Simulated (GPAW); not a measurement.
# Cd2TeSe (P-4m2) in GPAW: convergence with smearing function

Aim: find how far smearing function must go before the results for Cd2TeSe settle, at PBEsol. This setting moves, with any that are tied to it; all else stays.

Program: GPAW 26.7.0. These are calculated values, not measurements. Logs are shortened: lines on timing, memory, paths and dates and some standing lists are left out, and cuts for length are marked. The log counts tension as positive stress, the text compression.

## Step 1: The crystal as given

Symmetry: P-4m2, No. 115, tetragonal system. The conventional cell has a = 4.500 Å, b = 4.500 Å, c = 6.326 Å, α = 90.00°, β = 90.00°, γ = 90.00°. Around Te (site symmetry -4m2) lie 4 Cd at 2.82 Å. Cd (site symmetry 2mm) has 2 Se at 2.69 Å and 2 Te at 2.82 Å as nearest neighbours. Se (site symmetry -4m2) is surrounded by 4 Cd at 2.69 Å.

The cell comes from a database or a generator and needn't be the stable form of this composition.

## Step 2: With smearing function fermi-dirac

Input file run.py:

```python
from ase.dft.bandgap import bandgap
from ase.io import read, write
from ase.units import GPa
from gpaw import GPAW, PW, setup_paths

setup_paths.insert(0, '.')

atoms = read('POSCAR')

calc = GPAW(mode=PW(600),
            xc='PBEsol',
            kpts={'size': (5, 5, 3), 'gamma': True},
            occupations={'name': 'fermi-dirac', 'width': 0.1},
            nbands=31,
            convergence={'density': 1e-05, 'energy': 1e-05},
            maxiter=100,
            txt='gpaw.txt')
atoms.calc = calc
energy = atoms.get_potential_energy()
forces = atoms.get_forces()
stress = atoms.get_stress()
calc.write('gs.gpw')
write('result.traj', atoms)
print(f'Energy: {energy:.6f} eV')
print('Forces (eV/A):')
print(forces.round(4))
print('Stress (GPa):', (stress / GPa).round(3))
print('Fermi level:', round(calc.get_fermi_level(), 4), 'eV')
print(f'Gap: {bandgap(calc)[0]:.4f} eV, direct: {bandgap(calc, direct=True)[0]:.4f} eV')
```

Input file POSCAR:

```
Cd2TeSe
1.0
    4.4998524900      0.0000000000      0.0000000000
    0.0000000000      4.4998524900      0.0000000000
    0.0000000000      0.0000000000      6.3264333400
Te Cd Se
1 2 1
Direct
    0.0000000000      0.0000000000      0.5000000000
    0.0000000000      0.5000000000      0.2323151000
    0.5000000000      0.0000000000      0.7676849000
    0.5000000000      0.5000000000      0.0000000000
```

Potentials or basis: PAW data sets generated in the run's folder for this functional, pw.

Run with:

```sh
$ gpaw-setup -f PBEsol Cd Se Te
$ OMP_NUM_THREADS=1 python run.py
```

gpaw.txt:

```text
__  _  _
 | _ |_)|_||  |
 |__||  | ||/\| - 26.7.0

Input parameters:
  mode=PW(ecut=600.0),
  convergence={'density': 1e-05, 'energy': 1e-05},
  kpts=MonkhorstPack(size=(5, 5, 3), gamma=True),
  maxiter=100,
  nbands=31,
  occupations=Occupations(name='fermi-dirac', width=0.1),
  xc=XC(name='PBEsol')

Diagonalizing LCAO Hamiltonian
Converting LCAO to pw mode
    .----------.
   /|          |
  / |          |
 *  |          |
 |  |          |
 |  |  Cd      |
 |  |          |
 Te |          |
 | Cd----------.
 | /    Se    /
 |/          /
 *----------*

Atoms  # Å, Bohr magnetons
|   | symbol |        x |        y |        z |    initial magnetic moments |
|---|--------|----------|----------|----------|-----------------------------|
| 0 |     Te | 0.000000 | 0.000000 | 3.163217 | ( 0.0000,  0.0000,  0.0000) |
| 1 |     Cd | 0.000000 | 2.249926 | 1.469726 | ( 0.0000,  0.0000,  0.0000) |
| 2 |     Cd | 2.249926 | 0.000000 | 4.856707 | ( 0.0000,  0.0000,  0.0000) |
| 3 |     Se | 2.249926 | 2.249926 | 0.000000 | ( 0.0000,  0.0000,  0.0000) |

Unit cell  # Å
| periodic |        x |        y |        z |  lengths |    angles |
|----------|----------|----------|----------|----------|-----------|
|      yes | 4.499852 | 0.000000 | 0.000000 | 4.499852 | 90.000000 |
|      yes | 0.000000 | 4.499852 | 0.000000 | 4.499852 | 90.000000 |
|      yes | 0.000000 | 0.000000 | 6.326433 | 6.326433 | 90.000000 |

Number of symmetries: 8
Symmetry operations  # r_c * U_cc + t_c -> r_c
|   | kind |            matrix            |
|---|------|------------------------------|
| 0 |  E   |  1, 0, 0,  0, 1, 0,  0, 0, 1 |
| 1 |  σ   |  1, 0, 0,  0,-1, 0,  0, 0, 1 |
| 2 |  C2  |  0, 1, 0,  1, 0, 0,  0, 0,-1 |
| 3 |  S4  |  0, 1, 0, -1, 0, 0,  0, 0,-1 |
| 4 |  S4  |  0,-1, 0,  1, 0, 0,  0, 0,-1 |
| 5 |  C2  |  0,-1, 0, -1, 0, 0,  0, 0,-1 |
| 6 |  σ   | -1, 0, 0,  0, 1, 0,  0, 0, 1 |
| 7 |  C2  | -1, 0, 0,  0,-1, 0,  0, 0, 1 |

BZ-sampling:
  Number of BZ points: 75
  Number of IBZ points: 12

  Monkhorst-Pack size: [5, 5, 3]
  Monkhorst-Pack shift: [0, 0, 0]

K-points  # in reciprocal-cell coordinates
|     |                                coordinates |     weight |
|-----|--------------------------------------------|------------|
|   0 | (  0.00000000,   0.00000000,   0.00000000) | 0.01333333 |
|   1 | (  0.00000000,   0.00000000,   0.33333333) | 0.02666667 |
|   2 | (  0.20000000,   0.00000000,   0.00000000) | 0.05333333 |
|   3 | (  0.20000000,   0.00000000,   0.33333333) | 0.10666667 |
|   4 | (  0.20000000,   0.20000000,   0.00000000) | 0.05333333 |
|   5 | (  0.20000000,   0.20000000,   0.33333333) | 0.10666667 |
|   6 | (  0.40000000,   0.00000000,   0.00000000) | 0.05333333 |
|   7 | (  0.40000000,   0.00000000,   0.33333333) | 0.10666667 |
|   8 | (  0.40000000,   0.20000000,   0.00000000) | 0.10666667 |
|   9 | (  0.40000000,   0.20000000,   0.33333333) | 0.21333333 |
| ... |                                            |            |
|  11 | (  0.40000000,   0.40000000,   0.33333333) | 0.10666667 |

Plane wave coefficients: 4295
Cutoff: 600.0 eV

Spin-components: 1 (collinear spins)
Bands:           31
Projectors:      22
Spin-degeneracy: 2
Datatype:        complex128

Parallelization:
  kpt:    1
  domain: 1
  band:   1

Density:
  Valence electrons: 36.0
  Components: 1
  Grid points: [27 27 36]
  Charge: 0.0  # |e|

Potential:
  Grid points: [27 27 36]

species:
  Te:
    name:    Tellurium
    Z:       52.0
    valence: 6
    core:    46
    charge:  0.0  # [|e|]
    compensation charges:
      type: gauss
      rc: 0.36  # [Å]
      lmax: 2
    cutoffs:
      filter: 2.09  # [Å]
      core: 3.17  # [Å]
    projectors
    | kind |    occ | energy [eV] | rcut [Å] |
    |------|--------|-------------|----------|
    |   5s |  2.000 |     -15.132 |    1.180 |
    |   5p |  4.000 |      -5.970 |    1.196 |
    |    s |        |      12.080 |    1.180 |
    |    p |        |      21.241 |    1.196 |
    |    d |        |       0.000 |    1.238 |

    Using partial waves for Te as LCAO basis

  Cd:
    name:    Cadmium
    Z:       48.0
    valence: 12
    core:    36
    charge:  0.0  # [|e|]
    compensation charges:
      type: gauss
      rc: 0.38  # [Å]
      lmax: 2
    cutoffs:
      filter: 2.12  # [Å]
      core: 2.62  # [Å]
    projectors
    | kind |    occ | energy [eV] | rcut [Å] |
    |------|--------|-------------|----------|
    |   5s |  2.000 |      -5.696 |    1.191 |
    |   5p |  0.000 |      -1.145 |    1.228 |
    |   4d | 10.000 |     -11.735 |    1.164 |
    |    s |        |      21.516 |    1.191 |
    |    p |        |      26.066 |    1.228 |
    |    d |        |      15.476 |    1.164 |

    Using partial waves for Cd as LCAO basis

  Se:
    name:    Selenium
    Z:       34.0
    valence: 6
    core:    28
    charge:  0.0  # [|e|]
    compensation charges:
      type: gauss
      rc: 0.27  # [Å]
      lmax: 2
    cutoffs:
      filter: 1.77  # [Å]
      core: 2.67  # [Å]
    projectors
    | kind |    occ | energy [eV] | rcut [Å] |
    |------|--------|-------------|----------|
    |   4s |  2.000 |     -17.281 |    0.847 |
    |   4p |  4.000 |      -6.511 |    1.005 |
    |    s |        |       9.930 |    0.847 |
    |    p |        |      20.700 |    1.005 |
    |    d |        |       0.000 |    0.847 |

    Using partial waves for Se as LCAO basis

Reference energy: -554974.860883  # eV

eigensolver:
  PPCG
  Converge bands: occupied
  niter=2

density mixing:
  MSR1-Mixer
  Pratt-step length: 0.05
  Maximum mixing coefficient: 0.75
  Old densities: 10
  SVD Regularization: 0.005
  Good broyden scale: 1.0
  Trust region scale: 1.0
  Backstep threshold: 4.0
  History deletion threshold: 6.0
  Fourier metric: weight=20.0, sigma=0.015

occupation numbers:
  Fermi-Dirac:
    width: 0.1000  # eV

poisson solver:
  ecut: 4800.0  # eV

xc functional:
  name: PBEsol with 2 nearest neighbor stencil

convergence criteria:
- Maximum integral of absolute [dens]ity change: 1e-05 electrons / valence electron
- Maximum [total energy] change in last 3 cyles: 1e-05 eV / valence electron
- Maximum integral of absolute [eigenst]ate change: 4e-08 eV^2 / valence electron
maximum number of iterations: 100

SCF iterations
|iter     | |      energy | eigst |  dens |
|---------|-|-------------|-------|-------|
|iter:   1| |  -12.639198 | -0.50 |       |
|iter:   2| |  -12.514335 | -2.41 | -1.23 |
|iter:   3| |  -12.058029 | -1.57 | -1.27 |
|iter:   4| |  -12.051959 | -3.35 | -1.79 |
|iter:   5| |  -12.050374 | -3.74 | -2.26 |
|iter:   6| |  -12.050407 | -5.21 | -2.97 |
|iter:   7| |  -12.050394c| -6.35 | -3.44 |
|iter:   8| |  -12.050397c| -7.12 | -3.76 |
|iter:   9| |  -12.050397c| -7.63c| -4.80 |
|iter:  10| |  -12.050397c| -8.27c| -5.31c|

Converged in 10 steps
Energy contributions relative to reference atoms: (reference = -554974.860883)

Energy contributions:
  Kinetic:          28.735666
  Coulomb:         -26.831086
  Zero:              0.299720
  External:          0.000000
  Xc:              -14.251953
  Entropy:          -0.005488
  Spinorbit:         0.000000
  ----------------------------
  Free energy:     -12.053141
  Extrapolated:    -12.050397

dipole moment: (-34.060001, -34.060001, -23.298454)  # |e|*Ang

Fermi level: 3.550
Eigenvalues  # (at kpt = [0.000, 0.000, 0.000])
| band index |      eig [eV] | occ [0-2] |
|------------|---------------|-----------|
|          0 |        -9.138 |     2.000 |
|        ... |               |           |
|         10 |        -4.383 |     2.000 |
|         11 |        -4.030 |     2.000 |
|         12 |        -0.834 |     2.000 |
|         13 |         1.371 |     2.000 |
|         14 |         1.371 |     2.000 |
|         15 |         3.220 |     1.929 |
[... 8 lines left out ...]
|         24 |        11.412 |     0.000 |
|         25 |        11.910 |     0.000 |
|        ... |               |           |
|         30 |        14.163 |     0.000 |

Gap: 0.340 eV
Transition (v -> c):
  (s=0, k=0, n=17, [0.00, 0.00, 0.00]) -> (s=0, k=0, n=18, [0.00, 0.00, 0.00])
No difference between direct/indirect transitions

Forces  # eV/Ang
|       x |       y |        z |
|---------|---------|----------|
| 0.00000 | 0.00000 |  0.00000 |  # Te   0
| 0.00000 | 0.00000 |  0.04215 |  # Cd   1
| 0.00000 | 0.00000 | -0.04215 |  # Cd   2
| 0.00000 | 0.00000 |  0.00000 |  # Se   3

Stress tensor  # eV/Ang^3
|         x |        y |         z |
|-----------|----------|-----------|
|  0.009770 | 0.000000 | -0.000000 |
|  0.000000 | 0.009770 |  0.000000 |
| -0.000000 | 0.000000 |  0.009839 |

# Writing to gs.gpw (mode='')
```

It took 26 s on 1 thread of Arm Neoverse V2, shared host; peak memory 0.21 GiB.

What came out:

```yaml
Free_energy: -12.0531 eV
Pressure: -1.6 GPa
Largest_force: 0.042 eV/Å
Band_gap_on_the_k_mesh: 0.34 eV, direct
```

## Step 3: With smearing function gaussian

Edit run.py of step 2 so:

```diff
@@ -12,3 +12,3 @@
             kpts={'size': (5, 5, 3), 'gamma': True},
-            occupations={'name': 'fermi-dirac', 'width': 0.1},
+            occupations={'name': 'methfessel-paxton', 'order': 0, 'width': 0.1},
             nbands=31,
```

POSCAR is that of step 2.

Potentials or basis: PAW data sets generated in the run's folder for this functional, pw.

Run with:

```sh
$ gpaw-setup -f PBEsol Cd Se Te
$ OMP_NUM_THREADS=1 python run.py
```

Wall time 26 s (1 thread of Arm Neoverse V2, shared host); peak memory 0.21 GiB.

The run converged. Its results:

* Free energy: -12.0513 eV
* Pressure: -1.6 GPa
* Largest force: 0.050 eV/Å
* Band gap on the k mesh: 0.34 eV, direct

## Step 4: With smearing function marzari-vanderbilt

Edit run.py of step 3 so:

```diff
@@ -12,3 +12,3 @@
             kpts={'size': (5, 5, 3), 'gamma': True},
-            occupations={'name': 'methfessel-paxton', 'order': 0, 'width': 0.1},
+            occupations={'name': 'marzari-vanderbilt', 'width': 0.1},
             nbands=31,
```

POSCAR is that of step 3.

Run with:

```sh
$ gpaw-setup -f PBEsol Cd Se Te
$ OMP_NUM_THREADS=1 python run.py
```

It took 26 s on 1 thread of Arm Neoverse V2, shared host; peak memory 0.21 GiB.

It converged, with:

```yaml
Free_energy: -12.0503 eV
Pressure: -1.6 GPa
Largest_force: 0.050 eV/Å
Band_gap_on_the_k_mesh: 0.34 eV, direct
```

## Step 5: With smearing function methfessel-paxton

Edit run.py of step 4 so:

```diff
@@ -12,3 +12,3 @@
             kpts={'size': (5, 5, 3), 'gamma': True},
-            occupations={'name': 'marzari-vanderbilt', 'width': 0.1},
+            occupations={'name': 'methfessel-paxton', 'width': 0.1, 'order': 1},
             nbands=31,
```

POSCAR is that of step 4.

Run with:

```sh
$ gpaw-setup -f PBEsol Cd Se Te
$ OMP_NUM_THREADS=1 python run.py
```

Run time: 26 s. Hardware: 1 thread of Arm Neoverse V2, shared host; peak memory 0.21 GiB.

Results (log left out):

```yaml
Free_energy: -12.0510 eV
Pressure: -1.6 GPa
Largest_force: 0.050 eV/Å
Band_gap_on_the_k_mesh: 0.34 eV, direct
```

## Step 6: With smearing function tetrahedron-method

Edit run.py of step 5 so:

```diff
@@ -12,3 +12,3 @@
             kpts={'size': (5, 5, 3), 'gamma': True},
-            occupations={'name': 'methfessel-paxton', 'width': 0.1, 'order': 1},
+            occupations={'name': 'tetrahedron-method'},
             nbands=31,
```

POSCAR is that of step 5.

Potentials or basis: PAW data sets generated in the run's folder for this functional, pw.

Run with:

```sh
$ gpaw-setup -f PBEsol Cd Se Te
$ OMP_NUM_THREADS=1 python run.py
```

Wall time 26 s (1 thread of Arm Neoverse V2, shared host); peak memory 0.21 GiB.

It converged, with:

- Free energy: -12.0513 eV
- Pressure: -1.6 GPa
- Largest force: 0.050 eV/Å
- Band gap on the k mesh: 0.34 eV, direct

## Step 7: With smearing function improved-tetrahedron-method

Edit run.py of step 6 so:

```diff
@@ -12,3 +12,3 @@
             kpts={'size': (5, 5, 3), 'gamma': True},
-            occupations={'name': 'tetrahedron-method'},
+            occupations={'name': 'improved-tetrahedron-method'},
             nbands=31,
```

POSCAR is that of step 6.

Run with:

```sh
$ gpaw-setup -f PBEsol Cd Se Te
$ OMP_NUM_THREADS=1 python run.py
```

Run time: 26 s. Hardware: 1 thread of Arm Neoverse V2, shared host; peak memory 0.21 GiB.

Results (log left out):

```
Free energy            : -12.0513 eV
Pressure               : -1.6 GPa
Largest force          : 0.050 eV/Å
Band gap on the k mesh : 0.34 eV, direct
```

## Step 8: With smearing function fixed

Edit run.py of step 7 so:

```diff
@@ -12,3 +12,3 @@
             kpts={'size': (5, 5, 3), 'gamma': True},
-            occupations={'name': 'improved-tetrahedron-method'},
+            occupations={'width': 0.0},
             nbands=31,
```

POSCAR is that of step 7.

Run with:

```sh
$ gpaw-setup -f PBEsol Cd Se Te
$ OMP_NUM_THREADS=1 python run.py
```

It took 26 s on 1 thread of Arm Neoverse V2, shared host; peak memory 0.21 GiB.

The run converged. Its results:

| Property | Result |
| --- | --- |
| Free energy | -12.0513 eV |
| Pressure | -1.6 GPa |
| Largest force | 0.050 eV/Å |
| Band gap on the k mesh | 0.34 eV, direct |

## Step 9: Result

```csv
smearing function,"energy less the tightest run, at zero smearing (meV/atom)",largest force (eV/Å),SCF cycles,CPU time (s),peak memory (GiB)
fermi-dirac,0.21,0.042,10,26,0.21
gaussian,0.01,0.050,10,26,0.21
marzari-vanderbilt,0.24,0.050,10,26,0.21
methfessel-paxton,0.02,0.050,10,26,0.21
tetrahedron-method,0.00,0.050,10,26,0.21
improved-tetrahedron-method,0.00,0.050,10,26,0.21
fixed,0.00,0.050,10,26,0.21
```

Against the tightest run, the energy stays within 1 meV/atom from fermi-dirac on; the largest force stays within 0.005 eV/Å from gaussian on. The tightest run that finished is the yardstick and may itself not be fully converged.

Caveats: spin-orbit coupling is left out, which moves the levels of the heavy elements.
